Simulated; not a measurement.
Crystal: Ni.

```
Ni
1.0
     0.00000    1.73757    1.73757
     1.73757    0.00000    1.73757
     1.73757    1.73757    0.00000
Ni
1
Direct
  0.00000 0.00000 0.00000
```

Base run:

| Item | Value |
| --- | --- |
| Program | unnamed code |
| Functional | PBEsol |
| Potentials or basis | all-electron LAPW, scalar-relativistic |
| Cutoff | 320 eV (chosen from the basis error) |
| Basis error allowed | 0.001 eV/atom |
| k mesh | 13 × 13 × 13 |
| Occupations | fermi-dirac, width 0.05 eV |
| Spin | collinear spin, ferromagnetic start |
| Starting moments | [1.0] μB |

Its results: pressure -2.4 GPa; net moment 0.63 μB per cell; site moments Ni +0.65 μB.

**Question.** After a change of settings the same cell gave: pressure 33.4 GPa; net moment 0.95 μB per cell; site moments Ni +0.94 μB. Which change was it?
A. potentials or basis from all-electron LAPW, scalar-relativistic to all-electron LAPW, non-relativistic
B. potentials or basis from all-electron LAPW, scalar-relativistic to all-electron LAPW, inner shells corrected to Dirac's equation
C. hubbard terms from none to Ni d U = 2 eV
D. hubbard terms from none to Ni d U = 8 eV

**Answer.** D.

Caveats: the magnetic state may not be the lowest (some runs); the pressure on the cell as given is tens of GPa (some runs); U is the effective U less J, on atomic orbitals that reach past the spheres (some runs); the U is typed as a test and isn't derived for this compound (some runs).

Time and hardware: 6 timed runs behind this took 7.4 s to 2.6 min of wall time each (median 8.3 s), on 2 threads of AMD EPYC 7R13 (Zen 3) or AMD EPYC 7R43 (Zen 3). Launch command: `dft run input.yaml --threads 2 --pin off --max-ram 6144MiB --backend cpu --events-out ev --progress --plain --runs-dir out`. The hosts were shared with other jobs. The program was a development build.
